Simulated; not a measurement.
# YRh: sound and stiffness along [100], [110] and [111]

The calculation used an electronic-structure code, DFT PBEsol, scalar-relativistic, plane waves, PAW. Settings: 420 eV plane-wave cutoff, Γ-centred 12×12×12 mesh, Fermi-Dirac smearing of 0.15 eV. No spin polarisation.

Relaxed structure:
```
CELL_PARAMETERS angstrom
3.38446 0.00000 0.00000
0.00000 3.38446 0.00000
0.00000 0.00000 3.38446
ATOMIC_POSITIONS crystal
Y 0.50000 0.50000 0.50000
Rh 0.00000 0.00000 0.00000
```

In a metal, frequencies and elastic constants depend on the k mesh and the smearing, soft modes and shear constants most.

With ions relaxed, on the cubic axes: C11 = 158.6, C12 = 101.5, C44 = 39.8 GPa. The density is 8.216 g/cm³.

Task: Is the crystal stable against strain, and how anisotropic is it?

Result: Born's conditions hold: C11 + 2C12 = 361.7, C11 − C12 = 57.1 and C44 = 39.8 GPa are all positive. B = (C11 + 2C12)/3 = 120.6 GPa. The two shear moduli are C44 and C′ = (C11 − C12)/2 = 28.5 GPa, so Zener's ratio is A = C44/C′ = 1.39: the tetragonal shear C′ is the soft one, as in many fcc and bcc metals and zincblende crystals. The Cauchy pressure C12 − C44 is 61.7 GPa; it would vanish for pair forces between atoms on inversion centres at zero pressure, and a positive value is usual with metallic or many-body binding.

Task: Give the sound speeds along the three symmetry directions.

Result: The Christoffel equation gives ρv² for each branch:
| direction | branch | ρv² | GPa | v (m/s) |
| --- | --- | --- | --- | --- |
| [100] | L | C11 | 158.6 | 4394 |
| [100] | T (×2) | C44 | 39.8 | 2202 |
| [110] | L | (C11 + C12 + 2C44)/2 | 169.9 | 4548 |
| [110] | T, u ∥ [001] | C44 | 39.8 | 2202 |
| [110] | T, u ∥ [1-10] | (C11 − C12)/2 | 28.5 | 1864 |
| [111] | L | (C11 + 2C12 + 4C44)/3 | 173.7 | 4598 |
| [111] | T (×2) | (C11 − C12 + C44)/3 | 32.3 | 1983 |

Task: How does Young's modulus depend on direction?

Result: Inverting gives S11 = 12.597, S12 = -4.916, S44 = 25.113 TPa⁻¹. Along a unit vector (l, m, n), 1/E = S11 − 2(S11 − S12 − S44/2)(l²m² + m²n² + n²l²), where the last bracket is 0, 1/4 and 1/3 for [100], [110] and [111]: E = 79, 99 and 108 GPa. With A > 1 the body diagonal is stiffest. For a film on (001), the biaxial modulus is C11 + C12 − 2C12²/C11 = 130 GPa and the normal strain is −2C12/C11 = -1.28 times the in-plane one.

Wall time of the runs: PBEsol phonon run, 30 s; PBEsol elastic-constant run (2 atoms), 54 s. They ran on one thread of Arm Neoverse V2. Launch command: `dft run input.yaml --threads 1 --pin off --max-ram 3072MiB --backend cpu --events-out ev --progress --plain --runs-dir out`. This isn't a like-for-like benchmark. The hosts were shared, so the times are rough. The program was a development build.
